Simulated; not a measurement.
# TiSi: a vibration from a frozen displacement

Theory: DFT r2SCAN, scalar-relativistic, plane waves, PAW. Cutoff 500 eV, Γ-centred 12×6×10 k-points, Gaussian smearing of 0.15 eV. No spin polarisation. Energies are free energies at this smearing, counted from the undisturbed cell; pressure is positive in compression.

Zero of the scan (relaxed at this level; with this scan's settings it stands at 0.1 GPa; it needn't be the usual structure):

```
Ti Si
1.0
     3.62650    0.00000    0.00000
     0.00000    7.61547    0.00000
     0.00000    0.00000    4.16785
Ti Si
4 4
Direct
  0.00000 0.50000 0.05075
  0.50000 0.50000 0.55075
  0.50000 0.00000 0.55075
  0.00000 0.00000 0.05075
  0.00000 0.75000 0.55075
  0.00000 0.25000 0.55075
  0.50000 0.25000 0.05075
  0.50000 0.75000 0.05075
```

Every Si atom is moved by x along the Cartesian unit vector (-0.690, -0.724, 0.000); the cell and all other atoms stay fixed. The cell's volume is 115.11 Å³; the moved atoms weigh 112.340 u together and the others 191.468 u.

```
  x (Å)  ΔE (meV/cell) total force on the moved atoms along the move (eV/Å) pressure (GPa)
-0.2000         625.59                                                6.5025          2.6940
-0.1000         151.78                                                3.0661          0.7085
 0.0000           0.00                                                0.0000          0.0628
 0.0500          37.66                                               -1.5103          0.2235
 0.1500         345.83                                               -4.7150          1.5267
```

Task: What frequency belongs to this motion?

Result: The force constant is k = −dF/dx = 30.358 eV/Å², from the parabola through x = -0.1000, 0 and 0.0500. In every cell the moved atoms swing against the rest, so the mass is μ = m₁m₂/(m₁ + m₂) = 70.800 u, and ν̃ = 521.5 cm⁻¹ × √(|k|/μ) = 341 cm⁻¹. The pattern needn't be a normal mode: ν̃² is then a weighted mean of the squared nonzero frequencies at the zone centre of this cell, so it lies between the lowest and the highest of them.

Task: How far does the harmonic law reach?

Result: At x = -0.200 Å, kx²/2 = 607.17 meV against the computed 625.59 meV (+3.0 %): the well is still close to harmonic there.

In a metal these slopes depend on the k mesh and the smearing.

Cost: 5 runs of about 6.8 core-minutes in all, on Intel Xeon 6975P-C (Granite Rapids) (shared hosts).